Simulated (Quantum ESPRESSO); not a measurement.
The system is Ge2Mo.

```xyz
3
Lattice="-1.6601 1.6601 4.0932 1.6601 -1.6601 4.0932 1.6601 1.6601 -4.0932" Properties=species:S:1:pos:R:3 pbc="T T T"
Mo    0.0000    0.0000    0.0000
Ge    0.0000    0.0000    2.7697
Ge    0.0000    0.0000    5.4167
```

The cell comes from a database or a generator and needn't be the stable form of this composition.

```yaml
Program: Quantum ESPRESSO 7.5
Task: relaxation of cell and atoms
Functional: PBEsol
Dispersion: D3
Potentials_or_basis: GBRV 1.5 PBEsol
Cutoff: 612 eV
Density_cutoff: 4898 eV
k_mesh: 6 × 6 × 6
Occupations: fermi-dirac, width 0.05 eV
Spin: no spin polarisation
```

At the start: pressure -5.8 GPa; volume 15.04 Å³/atom.

**Question.** How do energy, volume and symmetry change on relaxing?

**Answer.** Over 5 steps the energy falls by 8.9 meV/atom and the volume is 14.55 Å³/atom (-3.3 %); space group I4/mmm (No. 139, to 0.05 Å).

The path:
```csv
step,energy change (eV),largest force (eV/Å),pressure (GPa),volume (Å³)
1,0.0000,0.1057,-5.84,45.12
2,-0.0112,0.0975,-4.55,44.77
3,-0.0265,0.0414,0.35,43.56
4,-0.0267,0.0297,0.07,43.62
5,-0.0268,0.0104,-0.04,43.64
```

Final structure:
```xyz
3
Lattice="4.6736 0.0074 0.0000 2.3661 4.0303 0.0000 -3.5199 -2.0189 2.3188" Properties=species:S:1:pos:R:3 pbc="T T T"
Mo    0.0000    0.0000    0.0000
Ge    2.3740    1.3617    0.0000
Ge    4.6657    2.6761    0.0000
```

Caveat: the k mesh is coarse (spacing up to 0.45 Å⁻¹), so the values aren't converged; pairwise dispersion overbinds metals, which lowers pressure and volume.

The PBEsol+D3 cell relaxation behind this (3 atoms in its input) took 3.4 min of wall time on 2 MPI ranks of Arm Neoverse V2. The host was shared with other jobs, which can slow a run.
